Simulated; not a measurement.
The system is TaNi3.

```xyz
4
Lattice="-1.8135 1.8135 3.7275 1.8135 -1.8135 3.7275 1.8135 1.8135 -3.7275" Properties=species:S:1:pos:R:3 pbc="T T T"
Ta    0.0000    0.0000    0.0000
Ni    0.0000    0.0000    3.7275
Ni    1.8135    0.0000    1.8638
Ni    0.0000    1.8135    1.8638
```

Base run:

```yaml
Program: an electronic-structure code
Functional: PBEsol
Potentials_or_basis: built-in PAW
Cutoff: "420 eV (not typed: the program's choice for these potentials)"
k_mesh: 9 × 9 × 9
Occupations: fermi-dirac, width 0.05 eV
Spin: collinear spin, ferromagnetic start
Starting_moments: "[0.0, 0.2666666667, 0.2666666667, 0.2666666667] μB"
Fixed_moment: 0.8 μB
```

Its results: pressure -6.1 GPa; site moments Ta +0.12; Ni +0.25, +0.15 μB.

Task: After a change of settings the same cell gave: pressure 16.1 GPa; site moments Ta +1.03; Ni +1.39, +1.33 μB. Which change was it?
A. fixed moment from 0.8 μB to 3 μB; moments at the start from [0.0, 0.27, 0.27, 0.27] to [0.0, 1.0, 1.0, 1.0]
B. fixed moment from 0.8 μB to 2.2 μB; moments at the start from [0.0, 0.27, 0.27, 0.27] to [0.0, 0.73, 0.73, 0.73]
C. fixed moment from 0.8 μB to 3.8 μB; moments at the start from [0.0, 0.27, 0.27, 0.27] to [0.0, 1.27, 1.27, 1.27]
D. fixed moment from 0.8 μB to 6 μB; moments at the start from [0.0, 0.27, 0.27, 0.27] to [0.0, 2.0, 2.0, 2.0]

Result: D.

Caveats: the total moment is fixed, so each spin has its own Fermi level; the PAW data sets come from PBE, with cores solved anew for the run's functional, which leaves a small shift of forces and pressure; the thresholds are loose for stress.

Run times: 7 timed runs behind this (PBEsol single point; inputs of 4 atoms) needed 10 to 19 s of wall time each (median 11 s), on 2 threads of Arm Neoverse V2. Launch command: `dft run input.yaml --threads 2 --pin off --max-ram 5632MiB --backend cpu --events-out ev --progress --plain --runs-dir out`. The hosts were shared, and the program was a development build.
